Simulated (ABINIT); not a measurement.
# Nb (Im-3m) in ABINIT: a series of runs

The runs below take Nb through equation of state, band structure, with PBE+D2, revPBE+D3(BJ), RPBE, revPBE, PBEsol.

All numbers are computed with ABINIT 10.8.3 (patched build); they aren't measurements. Logs are shortened: lines on timing, memory, paths and dates and some standing lists are left out, and cuts for length are marked. The log counts tension as positive stress, the text compression.

**The experiment to reproduce.**

“Pressure effects on the electronic structure and superconductivity of (TaNb)0.67(HfZrTi)0.33 high entropy alloy”, 2019, arxiv:1910.08312 quotes, for a bulk crystal of Nb: bulk modulus 169 GPa.

The results are compared with them further down.

### 1 The structure

It takes space group Im-3m (No. 229, cubic). The conventional cell has a = 3.328 Å, b = 3.328 Å, c = 3.328 Å, α = 90.00°, β = 90.00°, γ = 90.00°. Nb (site symmetry m-3m) is surrounded by 8 Nb at 2.88 Å.

### 2 Equation of state, PBE+D2

run.abi

```
# Datasets: one volume each
ndtset 7
getwfk -1
scalecart1 3*0.9795861087
scalecart2 3*0.9864848297
scalecart3 3*0.9932883884
scalecart4 3*1.0000000000
scalecart5 3*1.0066227096
scalecart6 3*1.0131594038
scalecart7 3*1.0196128224

# Pseudopotentials
pp_dirpath "./"
pseudos "Nb.GGA_PBE-JTH.xml"

# Structure
acell 3*1.0 Angstrom
rprim
    -1.6639500000     1.6639500000     1.6639500000
     1.6639500000    -1.6639500000     1.6639500000
     1.6639500000     1.6639500000    -1.6639500000
ntypat 1
znucl 41
natom 1
typat 1
xred
     0.0000000000     0.0000000000     0.0000000000

# Plane-wave basis
ecut 15.0
pawecutdg 30.0

# k points
kptopt 1
ngkpt 11 11 11
nshiftk 1
shiftk 0.0 0.0 0.0

# Exchange and correlation
ixc 11
vdw_xc 5

# Bands and occupations
nband 11
occopt 3
tsmear 0.05 eV

# SCF cycle
nstep 100
tolvrs 1.0e-9

# Output
iomode 3
prtwf 1
prtden 0
prteig 0
prtebands 0
enunit 1
```

Potentials or basis: JTH PAW PBE v2.0.

Command:

```bash
> abinit run.abi > log 2>&1
```

run.abo:

```text
.Version 10.8.3 of ABINIT
 DATASET    1 : space group Im -3 m (#229); Bravais cI (body-center cubic)
================================================================================
 Values of the parameters that define the memory need for DATASET  1.
     intxc =       0    ionmov =       0      iscf =      17    lmnmax =      18
     lnmax =       6     mgfft =      20  mpssoang =       3    mqgrid =    3001
     natom =       1  nloc_mem =       2    nspden =       1   nspinor =       1
    nsppol =       1      nsym =      48    n1xccc =       1    ntypat =       1
    occopt =       3   xclevel =       2
       mpw =         335          nfft =        8000          nkpt =          56
 PAW method is used; the additional fine FFT grid is defined by:
   mgfftf=        30    nfftf =     27000
================================================================================
================================================================================

 DATASET    2 : space group Im -3 m (#229); Bravais cI (body-center cubic)
================================================================================
 Values of the parameters that define the memory need for DATASET  2.
     intxc =       0    ionmov =       0      iscf =      17    lmnmax =      18
     lnmax =       6     mgfft =      20  mpssoang =       3    mqgrid =    3001
     natom =       1  nloc_mem =       2    nspden =       1   nspinor =       1
    nsppol =       1      nsym =      48    n1xccc =       1    ntypat =       1
    occopt =       3   xclevel =       2
       mpw =         342          nfft =        8000          nkpt =          56
 PAW method is used; the additional fine FFT grid is defined by:
   mgfftf=        30    nfftf =     27000
================================================================================
================================================================================
[... 57 lines left out ...]
 DATASET    7 : space group Im -3 m (#229); Bravais cI (body-center cubic)
================================================================================
 Values of the parameters that define the memory need for DATASET  7.
     intxc =       0    ionmov =       0      iscf =      17    lmnmax =      18
     lnmax =       6     mgfft =      20  mpssoang =       3    mqgrid =    3001
     natom =       1  nloc_mem =       2    nspden =       1   nspinor =       1
    nsppol =       1      nsym =      48    n1xccc =       1    ntypat =       1
    occopt =       3   xclevel =       2
       mpw =         374          nfft =        8000          nkpt =          56
 PAW method is used; the additional fine FFT grid is defined by:
   mgfftf=        30    nfftf =     27000
================================================================================
================================================================================

--------------------------------------------------------------------------------
------------- Echo of variables that govern the present computation ------------
--------------------------------------------------------------------------------
 -outvars: echo values of preprocessed input variables --------
            acell      1.8897261259E+00  1.8897261259E+00  1.8897261259E+00 Bohr
              amu      9.29063800E+01
             ecut      1.50000000E+01 Hartree
           enunit           1
           getwfk          -1
                       outvar_i_n : Printing only first  50 k-points.
              ixc          11
           jdtset        1    2    3    4    5    6    7
                       outvar_i_n : Printing only first  50 k-points.
         kptrlatt       11    0    0      0   11    0      0    0   11
          kptrlen1     5.86860757E+01
          kptrlen2     5.90993716E+01
          kptrlen3     5.95069663E+01
          kptrlen4     5.99090526E+01
          kptrlen5     6.03058129E+01
          kptrlen6     6.06974200E+01
          kptrlen7     6.10840382E+01
            natom           1
            nband          11
           ndtset           7
            ngfft          20      20      20
          ngfftdg          30      30      30
             nkpt          56
            nstep         100
             nsym          48
           ntypat           1
                       prtocc : prtvol=0, do not print more k-points.
           occopt           3
        pawecutdg      3.00000000E+01 Hartree
         pawxcdev           0
           prtden           0
        prtebands           0
           prteig           0
            rprim1    -1.6299823056E+00  1.6299823056E+00  1.6299823056E+00
                       1.6299823056E+00 -1.6299823056E+00  1.6299823056E+00
                       1.6299823056E+00  1.6299823056E+00 -1.6299823056E+00
            rprim2    -1.6414614324E+00  1.6414614324E+00  1.6414614324E+00
                       1.6414614324E+00 -1.6414614324E+00  1.6414614324E+00
                       1.6414614324E+00  1.6414614324E+00 -1.6414614324E+00
            rprim3    -1.6527822139E+00  1.6527822139E+00  1.6527822139E+00
                       1.6527822139E+00 -1.6527822139E+00  1.6527822139E+00
                       1.6527822139E+00  1.6527822139E+00 -1.6527822139E+00
            rprim4    -1.6639500000E+00  1.6639500000E+00  1.6639500000E+00
                       1.6639500000E+00 -1.6639500000E+00  1.6639500000E+00
                       1.6639500000E+00  1.6639500000E+00 -1.6639500000E+00
            rprim5    -1.6749698576E+00  1.6749698576E+00  1.6749698576E+00
                       1.6749698576E+00 -1.6749698576E+00  1.6749698576E+00
                       1.6749698576E+00  1.6749698576E+00 -1.6749698576E+00
            rprim6    -1.6858465900E+00  1.6858465900E+00  1.6858465900E+00
                       1.6858465900E+00 -1.6858465900E+00  1.6858465900E+00
                       1.6858465900E+00  1.6858465900E+00 -1.6858465900E+00
            rprim7    -1.6965847558E+00  1.6965847558E+00  1.6965847558E+00
                       1.6965847558E+00 -1.6965847558E+00  1.6965847558E+00
                       1.6965847558E+00  1.6965847558E+00 -1.6965847558E+00
          spgroup         229
           tolvrs      1.00000000E-09
           tsmear      1.83746611E-03 Hartree
            typat      1
           useylm           1
           vdw_xc           5
                       outvars : Printing only first  50 k-points.
            znucl       41.00000

================================================================================

 chkinp: Checking input parameters for consistency, jdtset=   1.

 chkinp: Checking input parameters for consistency, jdtset=   2.

 chkinp: Checking input parameters for consistency, jdtset=   3.

 chkinp: Checking input parameters for consistency, jdtset=   4.

 chkinp: Checking input parameters for consistency, jdtset=   5.

 chkinp: Checking input parameters for consistency, jdtset=   6.

 chkinp: Checking input parameters for consistency, jdtset=   7.

================================================================================
== DATASET  1 ==================================================================
[... 22 lines left out ...]
 getcut: wavevector=  0.0000  0.0000  0.0000  ngfft=  20  20  20
         ecut(hartree)=     15.000   => boxcut(ratio)=   2.15556

 Fine grid specifications (used for densities):

 getcut: wavevector=  0.0000  0.0000  0.0000  ngfft=  30  30  30
         ecut(hartree)=     30.000   => boxcut(ratio)=   2.28062

 getcut : COMMENT -
  Note that boxcut > 2.2 ; recall that boxcut=Gcut(box)/Gcut(sphere) = 2
  is sufficient for exact treatment of convolution.
  Such a large boxcut is a waste : you could raise ecut
  e.g. ecut=   39.009241 Hartrees makes boxcut=2

--- Pseudopotential description ------------------------------------------------
- pspini: atom type   1  psp file is ./Nb.GGA_PBE-JTH.xml
 Pseudopotential format is: paw10
 basis_size (lnmax)=  6 (lmn_size= 18), orbitals=   0   0   1   1   2   2
 Spheres core radius: rc_sph= 2.22094190
 Shapefunction is BESSEL type: shapef(r,l)=aa(1,l)*jl(q(1,l)*r)+aa(2,l)*jl(q(2,l)*r)
 Radius for shape functions =  1.90969629
 Compensation charge density is not taken into account in XC energy/potential

   2.03574856E+02                                ecore*ucvol(ha*bohr**3)
--------------------------------------------------------------------------------

[... 7 lines left out ...]

     iter   Etot(hartree)      deltaE(h)  residm     nres2
 ETOT  1  -57.472073133185    -5.747E+01 7.976E-01 4.378E+00
 ETOT  2  -57.552775798015    -8.070E-02 3.135E-02 5.329E-01
 ETOT  3  -57.552589953666     1.858E-04 5.014E-03 1.197E-01
 ETOT  4  -57.552671466614    -8.151E-05 2.733E-03 7.012E-04
 ETOT  5  -57.552672325813    -8.592E-07 3.050E-03 8.687E-05
 ETOT  6  -57.552672529004    -2.032E-07 1.134E-03 1.824E-06
 ETOT  7  -57.552672539032    -1.003E-08 4.223E-04 2.452E-08
 ETOT  8  -57.552672539172    -1.400E-10 2.303E-04 7.699E-09
 ETOT  9  -57.552672539187    -1.548E-11 9.818E-05 2.011E-10
[... 1171 lines left out ...]
--- !EnergyTermsWithPAWCore
iteration_state     : {dtset: 7, }
comment             : 'Components of total free energy, including PAW core contributions'
Total energy        : -3.82000653157687E+03
Total energy DC     : -3.82000650053944E+03
Total energy (eV)   : -1.03947673192908E+05
Total energy DC (eV): -1.03947672348337E+05
...

 Cartesian components of stress tensor (hartree/bohr^3)
  sigma(1 1)=  4.03175064E-04  sigma(3 2)=  0.00000000E+00
  sigma(2 2)=  4.03175064E-04  sigma(3 1)=  0.00000000E+00
  sigma(3 3)=  4.03175064E-04  sigma(2 1)=  0.00000000E+00

-Cartesian components of stress tensor (GPa)         [Pressure= -1.1862E+01 GPa]
- sigma(1 1)=  1.18618199E+01  sigma(3 2)=  0.00000000E+00
- sigma(2 2)=  1.18618199E+01  sigma(3 1)=  0.00000000E+00
- sigma(3 3)=  1.18618199E+01  sigma(2 1)=  0.00000000E+00

== END DATASET(S) ==============================================================
================================================================================

 -outvars: echo values of variables after computation  --------
            acell      1.8897261259E+00  1.8897261259E+00  1.8897261259E+00 Bohr
           etotal1    -5.7552672539E+01
           etotal2    -5.7553287951E+01
           etotal3    -5.7553564991E+01
           etotal4    -5.7553549559E+01
           etotal5    -5.7553249779E+01
           etotal6    -5.7552691835E+01
           etotal7    -5.7551900556E+01
            fcart1    -0.0000000000E+00 -0.0000000000E+00 -0.0000000000E+00
            fcart2    -0.0000000000E+00 -0.0000000000E+00 -0.0000000000E+00
            fcart3    -0.0000000000E+00 -0.0000000000E+00 -0.0000000000E+00
            fcart4    -0.0000000000E+00 -0.0000000000E+00 -0.0000000000E+00
            fcart5    -0.0000000000E+00 -0.0000000000E+00 -0.0000000000E+00
            fcart6    -0.0000000000E+00 -0.0000000000E+00 -0.0000000000E+00
            fcart7    -0.0000000000E+00 -0.0000000000E+00 -0.0000000000E+00
            rprim1    -1.6299823056E+00  1.6299823056E+00  1.6299823056E+00
                       1.6299823056E+00 -1.6299823056E+00  1.6299823056E+00
                       1.6299823056E+00  1.6299823056E+00 -1.6299823056E+00
            rprim2    -1.6414614324E+00  1.6414614324E+00  1.6414614324E+00
                       1.6414614324E+00 -1.6414614324E+00  1.6414614324E+00
                       1.6414614324E+00  1.6414614324E+00 -1.6414614324E+00
            rprim3    -1.6527822139E+00  1.6527822139E+00  1.6527822139E+00
                       1.6527822139E+00 -1.6527822139E+00  1.6527822139E+00
                       1.6527822139E+00  1.6527822139E+00 -1.6527822139E+00
            rprim4    -1.6639500000E+00  1.6639500000E+00  1.6639500000E+00
                       1.6639500000E+00 -1.6639500000E+00  1.6639500000E+00
                       1.6639500000E+00  1.6639500000E+00 -1.6639500000E+00
            rprim5    -1.6749698576E+00  1.6749698576E+00  1.6749698576E+00
                       1.6749698576E+00 -1.6749698576E+00  1.6749698576E+00
                       1.6749698576E+00  1.6749698576E+00 -1.6749698576E+00
            rprim6    -1.6858465900E+00  1.6858465900E+00  1.6858465900E+00
                       1.6858465900E+00 -1.6858465900E+00  1.6858465900E+00
                       1.6858465900E+00  1.6858465900E+00 -1.6858465900E+00
            rprim7    -1.6965847558E+00  1.6965847558E+00  1.6965847558E+00
                       1.6965847558E+00 -1.6965847558E+00  1.6965847558E+00
                       1.6965847558E+00  1.6965847558E+00 -1.6965847558E+00
           strten1    -2.6381230285E-04 -2.6381230285E-04 -2.6381230285E-04
                       0.0000000000E+00  0.0000000000E+00  0.0000000000E+00
           strten2    -1.3115383703E-04 -1.3115383703E-04 -1.3115383703E-04
                       0.0000000000E+00  0.0000000000E+00  0.0000000000E+00
           strten3    -6.2824197800E-06 -6.2824197800E-06 -6.2824197800E-06
                       0.0000000000E+00  0.0000000000E+00  0.0000000000E+00
           strten4     1.0921927240E-04  1.0921927240E-04  1.0921927240E-04
                       0.0000000000E+00  0.0000000000E+00  0.0000000000E+00
           strten5     2.1604696586E-04  2.1604696586E-04  2.1604696586E-04
                       0.0000000000E+00  0.0000000000E+00  0.0000000000E+00
           strten6     3.1400595476E-04  3.1400595476E-04  3.1400595476E-04
                       0.0000000000E+00  0.0000000000E+00  0.0000000000E+00
           strten7     4.0317506366E-04  4.0317506366E-04  4.0317506366E-04
                       0.0000000000E+00  0.0000000000E+00  0.0000000000E+00
 Calculation completed.
```

Wall time 28 s (1 thread of AMD EPYC 9B14 (Zen 4), shared host); peak memory 0.13 GiB.

What came out:

* Equilibrium volume: 18.22 Å³/atom
* Bulk modulus: 171 GPa
* Pressure derivative of the bulk modulus: 3.1

Energy against volume, from the lowest point:
```
volume (Å³/atom)  energy (meV/atom)
          17.322              24.28
          17.691               7.54
          18.060               0.00
          18.428               0.42
          18.797               8.58
          19.165              23.76
          19.534              45.29
```

Caveat: the cutoff is too short for stress, so the log's stress isn't used; pressures at fixed basis lie under the slope of the energies.

### 3 Equation of state, revPBE+D3(BJ)

run.abi

```
ndtset 7
getwfk -1
scalecart1 3*0.9795861087
scalecart2 3*0.9864848297
scalecart3 3*0.9932883884
scalecart4 3*1.0000000000
scalecart5 3*1.0066227096
scalecart6 3*1.0131594038
scalecart7 3*1.0196128224

pp_dirpath "./"
pseudos "Nb.GGA_PBE-JTH.xml"

acell 2.8820459413 2.8820459413 2.8820459413 Angstrom
rprim
    -0.5773502692     0.5773502692     0.5773502692
     0.5773502692    -0.5773502692     0.5773502692
     0.5773502692     0.5773502692    -0.5773502692
ntypat 1
znucl 41
natom 1
typat 1
xred
     0.0000000000     0.0000000000     0.0000000000

ecut 15.0
pawecutdg 30.0

kptopt 1
ngkpt 11 11 11
nshiftk 1
shiftk 0.0 0.0 0.0

ixc 14
vdw_xc 7

nband 11
occopt 3
tsmear 0.00183747

nstep 100
tolvrs 1.0e-9

iomode 3
prtwf 1
prtden 0
prteig 0
prtebands 0
enunit 2
```

Potentials or basis: JTH PAW PBE v2.0.

Command:

```bash
> abinit run.abi > log 2>&1
```

It took 29 s on 1 thread of AMD EPYC 9B14 (Zen 4), shared host; peak memory 0.13 GiB.

Results (log left out):

```
Equilibrium volume : 17.11 Å³/atom (rough: see the caveat)
Bulk modulus       : 186 GPa (rough)
```

Energy against volume, from the lowest point:
```tsv
volume (Å³/atom)	energy (meV/atom)
17.322	0.00
17.691	9.29
18.060	26.79
18.428	51.21
18.797	82.32
19.165	119.43
19.534	161.90
```

Caveat: the cutoff is too short for stress, so the log's stress isn't used; pressures at fixed basis lie under the slope of the energies; the minimum lies near or beyond the end of the volumes run; the PAW data sets were made with another functional, which shifts forces and pressure a little.

(Continued in part 2 of 2.)
